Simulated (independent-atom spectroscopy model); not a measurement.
Line intensities are computed for a thin foil, without absorption or detector efficiency. Only a fixed set of main lines is modelled (Kα, Kβ; from Sc Lℓ, Lη, Lα, Lβ1-4,6,15, Lγ1-3; from Gd Mα and Mβ, which are rough), and Siegbahn partners within 80 eV are merged at their weighted mean. Lines under 0.5 % are left out. Conditions: 200 keV beam, spectrum up to 40 keV.

**Question.** Which composition gives this spectrum?

```
energy (keV)  relative intensity
       1.487               100.0
       1.554                 1.3
       3.954                 2.6
       4.331                0.84
       4.465                68.0
       4.827                30.3
       4.897                11.9
       4.994                0.59
       5.157                10.7
       5.531                 4.9
       5.804                 2.7
      31.817                 4.9
      32.194                 9.1
      36.353                 2.7
      37.257                0.57
```

In this model the signal per atom, relative to the largest, is 0.883 for the peak at 1.487, 1.00 for the peak at 4.465.

A. BaAl
B. BaAl₄
C. Ba₄Al₅
D. Ba₃Al₅

**Answer.** D. Assignments: 1.487 Al Kα1,2, 1.554 Al Kβ1,3, 3.954 Ba Lℓ, 4.331 Ba Lη, 4.465 Ba Lα1,2, 4.827 Ba Lβ1, 4.897 Ba Lβ3,4, 4.994 Ba Lβ6, 5.157 Ba Lβ2,15, 5.531 Ba Lγ1, 5.804 Ba Lγ2,3, 31.817 Ba Kα2, 32.194 Ba Kα1, 36.353 Ba Kβ1,3, 37.257 Ba Kβ2. Intensity over signal per atom gives Al 100.0/0.883 ≈ 110, Ba 68.0/1.00 ≈ 68, in the ratio 5 : 3.
